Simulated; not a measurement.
# BeNi: how the settings move a single-point run

How sensitive is a single-point run of BeNi to its settings? A reference run comes first, then one run with altered input.

Method: reference: DFT, PBE, PAW with the unnamed code's default frozen-core files, scalar-relativistic, in the unnamed code.

## 1. Starting point

The structure is cubic, space group Pm-3m (No. 221). The conventional cell has a = 2.252 Å, b = 2.252 Å, c = 2.252 Å, α = 90.00°, β = 90.00°, γ = 90.00°. Around Be (site symmetry m-3m) lie 8 Ni at 1.95 Å. Ni (site symmetry m-3m) has 8 Be at 1.95 Å as nearest neighbours.

Structure file:

```
CELL_PARAMETERS angstrom
2.25239 0.00000 0.00000
0.00000 2.25239 0.00000
0.00000 0.00000 2.25239
ATOMIC_POSITIONS crystal
Be 0.00000 0.00000 0.00000
Ni 0.50000 0.50000 0.50000
```

## 2. The reference run

The input, input.yaml:

```yaml
crystal:
  lattice:
    - [2.2523938787, 0.0, 0.0]
    - [0.0, 2.2523938787, 0.0]
    - [0.0, 0.0, 2.2523938787]
  atoms:
    - { symbol: Be, position: [0.0, 0.0, 0.0] }
    - { symbol: Ni, position: [0.5, 0.5, 0.5] }
kpoints:
  mp_grid: { grid: [13, 13, 13] }
scf:
  occupations: { method: fermi_dirac, width: 0.03 }
  lower_state_search: "off"
hamiltonian:
  xc: pbe
  pseudopotentials: { kind: paw }
output:
  forces: true
  stress: true
  eigenvalues: true
```

Command:

```console
dft run input.yaml --threads 1 --pin off --max-ram 3072MiB --backend cpu --events-out ev --progress --plain --runs-dir out
```

From the output:

```text
[...]
Basis set: ecut = 420 eV, 251 PW (Γ), exchange–correlation on 32×32×32 points (8 copies of the dense FFT grid, shifted against one another)
[...]
k-points: 84 of 2197
[...]
SCF iter   1: F=—  HF=-5930.636374 eV  |F-HF|=—  |Δ(HF+E_count)|=         —  Δρ=6.66e-3  dr2=8.38e-4  ethr=1.77e-3  ⟨swp⟩=5.8  Hψ=6186  notcnv=0
preconditioner: auto → none  [metal: Δε(μ)=0.007 eV  Ē_g=15.091 eV  σ=0.030 eV  W_gap=0.06  n_scr=6 (ndim 8)  ℏωp=38.1 eV  f_vac=0.000  D(μ)=0.57/eV (n_scr^D=6)  sad-step TF]
SCF iter   2: F=—  HF=-5930.637040 eV  |F-HF|=—  |Δ(HF+E_count)|=   6.66e-4  Δρ=3.53e-3  dr2=2.39e-4  ethr=4.19e-6  ⟨swp⟩=2.1  Hψ=2406  notcnv=0
[...]
SCF iter   5: F=-5930.637152 eV  HF=-5930.637152 eV  |F-HF|=6.76e-8  |Δ(HF+E_count)|=   1.76e-7  Δρ=3.64e-5  dr2=7.28e-8  ethr=1.21e-9  ⟨swp⟩=2.2  Hψ=1865  notcnv=0
SCF iter   6: F=-5930.637152 eV  HF=-5930.637152 eV  |F-HF|=3.18e-11  |Δ(HF+E_count)|=   1.16e-8  Δρ=6.10e-7  dr2=1.90e-11  ethr=3.64e-10  ⟨swp⟩=3.4  Hψ=4646  notcnv=0
[...]
SCF converged after 6 iterations
Free energy (F): -5930.637152 eV
[...]
E sigma→0 (E₀):  -5930.636364 eV
[...]
Fermi energy:    25.041247 eV
[...]
  P = ⅓ Tr σ = 205.2797 GPa (2052.797 kbar)
[...]
```

It took 1.2 s on 1 thread of Arm Neoverse V1, shared host; peak memory 0.27 GiB.

## 3. Changing settings: occupations.method methfessel_paxton, occupations.width 0.15, pseudopotentials.source jth

input.yaml: that of step 2 with these lines changed.

```diff
@@ -11,3 +11,3 @@
 scf:
-  occupations: { method: fermi_dirac, width: 0.03 }
+  occupations: { method: methfessel_paxton, width: 0.15 }
   lower_state_search: "off"
@@ -15,3 +15,3 @@
   xc: pbe
-  pseudopotentials: { kind: paw }
+  pseudopotentials: { kind: paw, source: jth }
 output:
@@ -20 +20,5 @@
   eigenvalues: true
+  write_density: true
+  write_potential: true
+  elf: true
+  volumetric_format: npy
```

Command:

```console
dft run input.yaml --threads 1 --pin off --max-ram 3072MiB --backend cpu --events-out ev --progress --plain --runs-dir out
```

The log of the run:

```text
Warning: <dir> the checks of this Be dataset prove no rule for summing its radial tables, as where they were carried onto another mesh than they were made on, and Gregory's rule is taken, under which a leading mesh point left out moves its sums only by what lay on the interval it spanned. That does not make them correct, and they differ from Quantum ESPRESSO's on this file; a re-export a fraction of a mesh step off can move them. hamiltonian.pseudopotentials.radial_quadrature: simpson_from_first_knot sums it by `pw.x`'s rule; on a PAW file no value gives `pw.x`'s numbers. What more to know: hamiltonian.pseudopotentials.radial_quadrature, in the input reference
Warning: <dir> the checks of this Ni dataset prove no rule for summing its radial tables, as where they were carried onto another mesh than they were made on, and Gregory's rule is taken, under which a leading mesh point left out moves its sums only by what lay on the interval it spanned. That does not make them correct, and they differ from Quantum ESPRESSO's on this file; a re-export a fraction of a mesh step off can move them. hamiltonian.pseudopotentials.radial_quadrature: simpson_from_first_knot sums it by `pw.x`'s rule; on a PAW file no value gives `pw.x`'s numbers. What more to know: hamiltonian.pseudopotentials.radial_quadrature, in the input reference
Engine: dft
Pseudopotentials: kind: paw
Pseudopotential: Be, paw, valence charge 4, recommended cutoff 1080 eV (normal)
Pseudopotential: Ni, paw, valence charge 18, recommended cutoff 2400 eV (normal)
Functional definition: PBE
  parameter kappa = 0.804
  parameter beta = 0.06672455060314922
  exchange = pbe_x(kappa = kappa, mu = beta*pi^2/3)
  correlation = pbe_c(beta = beta)
Crystal: 2 atoms, lattice volume = 11.427 Å³
Basis set: ecut = 2400 eV, 2969 PW (Γ), exchange–correlation on 90×90×90 points (8 copies of the dense FFT grid, shifted against one another)
Bands: 15, of which v1, the nominal top of the filled ones, is band 11 counted from 1 (10 counted from 0)
Symmetry: 48 space group operations
Space group: Pm-3m (ITA 221), of the structure as read, at distance tolerance 2.3e-5 Å
k-points: 84 of 2197
Non-local potential: Be, projectors of the file, l = 0: 2, l = 1: 2
Non-local potential: Ni, projectors of the file, l = 0: 2, l = 1: 2, l = 2: 2
PAW form: soft (Blöchl's): semilocal exchange-correlation on the pseudo side does not see the compensation charge
PAW one-centre angular grid: Be, 110 points (default); XC on 64 Gauss nodes
PAW one-centre angular grid: Ni, 590 points (default); XC on 64 Gauss nodes
Initial density: superposition of atomic densities (chi_scale 0.1, normalization cell, long waves kept (reshape's long-wave potential 0.00 eV rms))
Initial wavefunctions: pseudopotential atomic-orbital guess
Functional: x = pbe(κ = 0.804, μ = 0.2195149727645171), c = pbe(β = 0.06672455060314922)
SCF iter   1: F=—  HF=-6239.375082 eV  |F-HF|=—  |Δ(HF+E_count)|=         —  Δρ=1.17e-1  dr2=1.26e0  ethr=3.10e-3  ⟨swp⟩=5.2  Hψ=6795  notcnv=0
preconditioner: auto → none  [metal: Δε(μ)=0.064 eV  Ē_g=14.606 eV  σ=0.150 eV  W_gap=0.34  n_scr=6 (ndim 8)  ℏωp=38.1 eV  f_vac=0.000  D(μ)=0.47/eV (n_scr^D=0)  sad-step TF]
SCF iter   2: F=—  HF=-6239.151126 eV  |F-HF|=—  |Δ(HF+E_count)|=   2.24e-1  S|Δr|=    0.00e0  Δρ=6.80e-2  dr2=4.58e-1  ethr=3.10e-3  ⟨swp⟩=2.0  Hψ=2230  notcnv=0  defer=4
SCF iter   3: F=—  HF=-6239.039950 eV  |F-HF|=—  |Δ(HF+E_count)|=   1.11e-1  S|Δr|=    0.00e0  Δρ=6.55e-3  dr2=4.05e-3  ethr=2.08e-3  ⟨swp⟩=2.1  Hψ=1681  notcnv=0  defer=4
SCF iter   4: F=—  HF=-6239.038935 eV  |F-HF|=—  |Δ(HF+E_count)|=   1.01e-3  S|Δr|=    0.00e0  Δρ=7.72e-4  dr2=1.54e-5  ethr=1.84e-5  ⟨swp⟩=1.5  Hψ=1991  notcnv=0  defer=5
SCF iter   5: F=—  HF=-6239.038956 eV  |F-HF|=—  |Δ(HF+E_count)|=   2.10e-5  S|Δr|=    0.00e0  Δρ=1.05e-4  dr2=9.70e-7  ethr=6.99e-8  ⟨swp⟩=2.5  Hψ=2034  notcnv=0  defer=5
SCF iter   6: F=-6239.038955 eV  HF=-6239.038955 eV  |F-HF|=4.00e-10  |Δ(HF+E_count)|=   2.34e-7  S|Δr|=    0.00e0  Δρ=8.98e-6  dr2=1.90e-9  ethr=4.55e-10  ⟨swp⟩=10.0  Hψ=9046  notcnv=0
SCF 1 converged in 6 iterations: F = -6239.038955 eV  dr2 = 1.90e-9
SCF converged after 6 iterations
Stability not checked: this state was not tested for a lower state beside it, because cold or Methfessel-Paxton smearing, or corrected tetrahedra, fill the levels in a way that the test cannot read (fill_not_monotonic; see scf.lower_state_search)
Free energy (F): -6239.038955 eV
Harris-Foulkes:  -6239.038955 eV  (|F-HF|=4.00e-10)
Internal energy: -6239.039718 eV  (E = F + TS)
E sigma→0 (E₀):  -6239.039146 eV
Entropy (-TS):   0.000762 eV (0.381 meV/atom)
Fermi energy:    27.266038 eV
--- Per-component energies (eV) ---
  E_band       = -264.781925
  E_kinetic    = 866.000665
  E_local      = -2947.118610  (includes V_loc(G=0)·N_el)
  E_nonlocal   = -370.874467
  E_hartree    = 1040.099011
  E_xc         = -213.432524
  E_vxc        = -278.131344  (∫ρ·V_xc dr)
  E_paw        = -1160.960746  (= ΣΔE_a)
  E_vpaw       = 385.143023  (= ΣTr[D̂ρ^β])
  E_aug_tail   = 0.000066  (compensation charges beyond the density's cutoff)
  E_ewald      = -3452.753112
  E_smearing   = 0.000762  (= −TS)
  E_closure    = -0.000000  (closes the sum)
  Σ components = -6239.038955   (vs F -6239.038955, Δ=0.00e0)
--- Forces (eV/Å), atoms counted from 1 ---
  atom   1  Be    -0.00000000     0.00000000    -0.00000000
  atom   2  Ni     0.00000000    -0.00000000     0.00000000
  max |Σ_I F_I| component: 8.66e-29 eV/Å
--- Stress (GPa, compression-positive) ---
      207.262559      -0.000000       0.000000
        0.000000     207.262559       0.000000
        0.000000      -0.000000     207.262559
  P = ⅓ Tr σ = 207.2626 GPa (2072.626 kbar)
--- Band table (eV; the first three rows and the last of 84) ---
  k-point 0: bands = ["-77.8849", "-72.1073", "-38.1246", "-38.1246", "-38.1246", "13.5100", "20.6917", "20.6917", "24.9717", "24.9717", "24.9717", "35.7020", "35.7020", "35.7020", "45.0442"]
  k-point 1: bands = ["-77.8821", "-72.1072", "-38.1454", "-38.1228", "-38.1228", "13.6631", "20.7319", "20.7344", "24.8328", "24.8328", "24.9810", "34.8755", "35.9904", "35.9904", "45.0014"]
  k-point 2: bands = ["-77.8743", "-72.1070", "-38.2026", "-38.1175", "-38.1175", "14.1057", "20.8382", "20.8546", "24.4720", "24.4720", "25.0069", "33.0921", "36.8009", "36.8009", "44.8749"]
  k-point 83: bands = ["-77.7516", "-72.0881", "-38.3942", "-38.3935", "-38.3935", "19.0701", "19.1275", "19.1275", "26.0098", "26.0098", "32.6105", "33.9700", "33.9700", "36.3108", "36.3108"]
```

Run time: 10 s. Hardware: 1 thread of Arm Neoverse V1, shared host; peak memory 0.46 GiB.

A change of potentials puts the total energy on another scale; the pressure goes from 205.3 to 207.3 GPa. The smearing changed too.

## 4. Side by side

| run | ending | energy change | pressure (GPa) | gap (eV) | force (eV/Å) | cycles | time |
| --- | --- | --- | --- | --- | --- | --- | --- |
| reference | converged | - | 205.3 | 0.00 | 0.00 | 6 | 1.2 s |
| 1: occupations.method methfessel_paxton, occupations.width 0.15, pseudopotentials.source jth | converged | not comparable | 207.3 | 0.00 | 0.00 | 6 | 10 s |

Times don't compare one to one where runs were asked for different outputs or read a saved state (see the inputs); cycles may leave out searches for a lower state.

Residual by cycle in the longest SCF loop of each run; runs are numbered as in the table. The quantity is the density residual dr2, in eV.

| cycle | reference | run 1 |
| --- | --- | --- |
| 1 | 8.4e-4 | 1.26 |
| 2 | 2.4e-4 | 0.458 |
| 3 | 3.1e-5 | 0.00405 |
| 4 | 2.4e-7 | 1.5e-5 |
| 5 | 7.3e-8 | 9.7e-7 |
| 6 | 1.9e-11 | 1.9e-9 |

A change of potentials puts the total energy on another scale; the pressure goes from 205.3 to 207.3 GPa. The smearing changed too. The structure is not at rest: the sound run finds 205 GPa, so these are no properties of the relaxed crystal. 
